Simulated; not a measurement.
## Lattice energy of solid CH3Cl

These are results of DFT PBE+D3(BJ), scalar-relativistic, plane waves, PAW, not measurements.

Plane waves to 420 eV, a k mesh through Γ of 6×6×4 on the computed 10-atom cell and Gaussian smearing (0.02 eV); no spin polarisation.

The relaxed primitive cell holds 2 CH3Cl (symmetry kept; residual pressure -0.02 GPa). Each molecule is also computed alone in a box with 9 Å or more between images, first as cut from the crystal, then relaxed.

```yaml
crystal:
  lattice:
    - [3.17525, -2.52649, 0.00000]
    - [3.17525, 2.52649, 0.00000]
    - [0.00000, 0.00000, 7.50898]
  atoms:
    - { symbol: H, position: [0.42683, 0.57317, 0.13759] }
    - { symbol: H, position: [0.57317, 0.42683, 0.63759] }
    - { symbol: H, position: [0.50850, 0.20757, 0.99523] }
    - { symbol: H, position: [0.79243, 0.49150, 0.99523] }
    - { symbol: H, position: [0.49150, 0.79243, 0.49523] }
    - { symbol: H, position: [0.20757, 0.50850, 0.49523] }
    - { symbol: C, position: [0.62214, 0.37786, 0.07530] }
    - { symbol: C, position: [0.37786, 0.62214, 0.57530] }
    - { symbol: Cl, position: [0.86712, 0.13288, 0.24894] }
    - { symbol: Cl, position: [0.13288, 0.86712, 0.74894] }
```

The lattice energy is -0.354 eV (-34.1 kJ/mol) a molecule against the relaxed free molecules, without zero-point or thermal terms. Free molecules keep the site symmetry that they have in the crystal, and one conformer stands for all of a formula. The molecules are strained by 0.001 eV each in the crystal, which takes 60.2 Å³ a molecule. The gap on the mesh is 5.55 eV in the crystal and 6.19 eV between the free molecule's highest filled and lowest empty level.

Cost: 3 runs of about 2 core-minutes in all, on Arm Neoverse V1 (shared hosts).